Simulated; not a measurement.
How far is PAW off for SnPd₃?

```
Sn Pd
1.0
     4.04634    0.00000    0.00000
     0.00000    4.04634    0.00000
     0.00000    0.00000    3.96700
Sn Pd
1 3
Direct
  0.00000 0.00000 0.00000
  0.50000 0.50000 0.00000
  0.00000 0.50000 0.50000
  0.50000 0.00000 0.50000
```

Atoms are numbered in the order listed.

Conventional cell: a = 4.046 Å, b = 4.046 Å, c = 3.967 Å, α = 90.00°, β = 90.00°, γ = 90.00°. Around Sn (atom 1) lie 12 Pd at 2.83 to 2.86 Å. Pd (atom 2) has 8 Pd at 2.83 Å and 4 Sn at 2.86 Å as nearest neighbours. Pd (atom 3) has 4 Sn at 2.83 Å and 8 Pd at 2.83 to 2.86 Å as nearest neighbours.

The cell is COD entry 9004160, as deposited and not checked against the literature; nothing was relaxed. The listed cell was then made from it by scaling, straining or moving an atom.

Spin polarisation is left out, and whether a magnetic state lies lower isn't shown here.

No spin–orbit coupling, which matters for the heavy atoms here.

All numbers are computed: DFT, PBEsol, PAW with the program's default frozen-core files, scalar-relativistic; DFT, PBEsol, all-electron LAPW, scalar-relativistic.

For PAW: a Γ-centred 8×8×8 k mesh, Fermi–Dirac smearing of 0.05 eV, cutoff 420 eV, no spin polarisation; the PAW files were made with PBE, and the program remakes their frozen cores for this functional. LAPW targets a basis error of 1 meV/atom. The runs share mesh, smearing and spin set-up. Plane-wave (PAW) pressures include the program's estimate of the Pulay term.

Stress and pressure are positive in compression.

The change that made this cell: equal xx and yy strain of +2 %.

PAW results:

| quantity | PAW |
| --- | --- |
| pressure (GPa) | -5.55 |
| stress xx (GPa) | -6.11 |
| stress zz (GPa) | -4.42 |

What does LAPW (all electrons) give for the same quantities?


| quantity | LAPW |
| --- | --- |
| pressure (GPa) | -5.59 |
| stress xx (GPa) | -6.15 |
| stress zz (GPa) | -4.47 |

Of two timed runs behind this (inputs of 4 atoms), the shorter took 23 s of wall time and the longer 2.8 min, on one thread of Arm Neoverse V1. Launch command: `dft run input.yaml --threads 1 --pin off --max-ram 4096MiB --backend cpu --events-out ev --progress --plain --runs-dir out`. The hosts were shared with other jobs. The program was a development build.
